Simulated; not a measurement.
**Al3GaN4: from supercell energies to defect levels (Ni on the Ga site)**

Theory: DFT PBE, scalar-relativistic, plane waves, PAW. Run with 420 eV cutoff, 2×2×2 k-mesh, shifted by half a step, Gaussian smearing of 0.01 eV, collinear spin.

Host crystal, relaxed:

```
CELL_PARAMETERS angstrom
5.08300 0.00000 -0.00018
0.00000 3.15106 0.00000
-0.00358 0.00000 5.45540
ATOMIC_POSITIONS crystal
Al 0.50017 0.50000 0.16730
Al 0.00065 0.50000 0.83503
Al 0.00094 0.00000 0.33148
Ga 0.49941 0.00000 0.66622
N 0.11010 0.00000 0.66627
N 0.12283 0.50000 0.16717
N 0.62584 0.50000 0.84123
N 0.62366 0.00000 0.32529
```

The Ni on the Ga site was set at (0.499, 0.000, 0.666) of the host cell, in a supercell of 32 sites (350 Å³), relaxed at fixed cell in each charge q. The host's Kohn–Sham gap is 3.37 eV and its static dielectric constant 9.2 (mean). For each charge: the supercell's free energy over the neutral one with q electrons exchanged at the valence band top, F(q) − F(0) + qE_v; the image-charge term; and the term that aligns the potential far from the defect with the host's.

```csv
q,F(q) − F(0) + qE_v (eV),image charge (eV),alignment (eV)
+1,-0.446,0.320,-0.109
0,0.000,0.000,0.000
-1,1.579,0.320,-0.047
```

Task: Add the terms and find the levels between neighbouring charges, ε(q/q′) = [A(q′) − A(q)]/(q − q′), with and without the two corrections.

Result: A(q): -0.235 eV for +1, 0.000 eV for 0, 1.852 eV for -1.
```json
{"level": "(+1/0)", "corrected (eV over E_v)": "0.24", "uncorrected (eV)": "0.45"}
{"level": "(0/-1)", "corrected (eV over E_v)": "1.85", "uncorrected (eV)": "1.58"}
```

As a check, a point charge in a simple cubic cell of this volume has q²αe²/(2εL) = 0.314 q² eV (e² = 14.40 eV Å, α = 2.837, L = 7.04 Å); the shape of the real cell and the anisotropy of ε can change it somewhat. The term grows as q², so it pushes donor levels down and acceptor levels up. The program doubts the alignment for q = +1, -1, so levels beside it are uncertain by about that term.

Task: Which of these charges is lowest with the Fermi level at the valence band top, at mid-gap and at the conduction band bottom?

Result: The line A(q) + qE_F that lies lowest gives the charge: +1 at E_F = 0.00 eV, 0 at E_F = 1.69 eV, -1 at E_F = 3.37 eV. Charges beyond those computed could lie lower near the band edges.

Task: The neutral defect forms at 3.18 eV with atoms taken from and returned to the elements. What are the formation energies at those three Fermi levels, and what share of sites would hold the defect at 1200 K with E_F at mid-gap, if the host still stood at that temperature?

Result: E_f = E_f(0) + A(q) + qE_F = 2.94, 3.18, 1.66 eV. In the dilute limit the share is exp(−E_f/k_BT) = exp(−3.179/0.1034) = 4.4×10⁻¹⁴, leaving out degeneracy and vibrational entropy. Both elements stand at their elemental potentials, a limit that the host or competing compounds often put out of reach. The small cell and the narrow Kohn–Sham gap leave errors of tenths of an eV or more, which change the share by orders of magnitude.

Time and hardware: 8 of the runs behind this took 1.9 to 70 s of wall time each (median 22 s), on 1 to 4 threads of Intel Xeon Platinum 8488C (Sapphire Rapids), where recorded. For example: PBE single point, 3.3 s on 4 threads; PBE relaxation (3 runs), 54 to 70 s each on 4 threads. Launch command of the longest: `dft run input.yaml --threads 4 --pin off --max-ram 10240MiB --backend cpu --events-out ev --progress --plain --runs-dir out`. Each time covers all that its run computed. Some machines were shared, and the program was a development build.
